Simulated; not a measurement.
SrMoO3:

```
CELL_PARAMETERS angstrom
4.08058 0.00000 0.00000
0.00000 4.08058 0.00000
0.00000 0.00000 4.08058
ATOMIC_POSITIONS crystal
Mo 0.00000 0.00000 0.00000
Sr 0.50000 0.50000 0.50000
O 0.00000 0.00000 0.50000
O 0.00000 0.50000 0.00000
O 0.50000 0.00000 0.00000
```

The cell is a database's computed one.

* Program: an electronic-structure code
* Task: single point
* Functional: PBE
* Potentials or basis: built-in PAW
* Cutoff: 420 eV (not typed: the program's choice for these potentials)
* k mesh: 7 × 7 × 7
* Occupations: fermi-dirac, width 0.05 eV
* Spin: no spin polarisation

On this cell: pressure -9.8 GPa; largest force zero by symmetry; band gap on the k mesh none (metal or under the smearing width).

The same run follows on a disturbed copy (atoms moved at random, drawn with an rms of 0.05 Å):

```xyz
5
Lattice="4.0806 0.0000 0.0000 0.0000 4.0806 0.0000 0.0000 0.0000 4.0806" Properties=species:S:1:pos:R:3 pbc="T T T"
Mo    0.0246   -0.0220    0.0413
Sr    2.0248    2.0366    2.0562
O     0.0113    0.0104    2.0391
O     0.0217    2.0395   -0.0336
O     2.0536   -0.0045   -0.0147
```

Problem. What does the disturbed cell give?

Solution. The energy (extrapolated to zero smearing) moves by +6.6 meV/atom; pressure -9.5 GPa; largest force 1.017 eV/Å; band gap on the k mesh none (metal or under the smearing width).

Forces on the atoms (eV/Å):
```
Mo  -0.230  0.398 -0.908
Sr   0.055 -0.044  0.093
O    0.070 -0.148  0.199
O    0.017 -0.134  0.353
O    0.088 -0.073  0.262
```

Stress tensor (GPa, compression positive):
```
-9.55  0.00 -0.03
 0.00 -9.44  0.06
-0.03  0.06 -9.56
```

Time and hardware: of two timed runs behind this (PBE single point; inputs of 5 atoms), the shorter took 2.1 s of wall time and the longer 14 s, on 2 threads of Intel Xeon at 2.7 GHz. Launch command: `dft run input.yaml --threads 2 --pin off --max-ram 5120MiB --backend cpu --events-out ev --progress --plain --runs-dir out`. The hosts were shared with other jobs. The program was a development build.
